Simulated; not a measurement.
Level of theory: DFT r2SCAN, scalar-relativistic, plane waves, PAW. Settings: cutoff 500 eV, Γ-centred meshes no coarser than 0.19 Å⁻¹ for metals and 0.3 Å⁻¹ for insulators (2π included), Gaussian smearing.

Temperature and zero-point effects are left out. Larger cells and other orderings weren't all tried, so the list isn't exhaustive. For metals, differences of a few meV/atom aren't resolved. No run is spin-polarised.

16 distinct structures were compared, and only named types are asked about.

Task: Which is lower for Ti, the beta-tin or the samarium (9R) structure, and by how much?

Result: The samarium (9R) structure, by 429 meV/atom. It takes 17.4 Å³/atom against 17.2.

Task: Which is lower for Ti, the simple cubic or the samarium (9R) structure, and by how much?

Result: The samarium (9R) structure, by 888 meV/atom. It takes 17.4 Å³/atom against 18.1.

Task: Which is lower for Ti, the beta-tin or the omega structure, and by how much?

Result: The omega structure, by 474 meV/atom. It takes 17.0 Å³/atom against 17.2.

Timing: 30 of the runs behind this (r2SCAN cell relaxation) needed 7 s to 7.3 min of wall time each (median 63 s), on 1 to 8 threads of various Arm Neoverse and Intel Xeon processors (where recorded). Some hosts were shared, and the program was a development build.
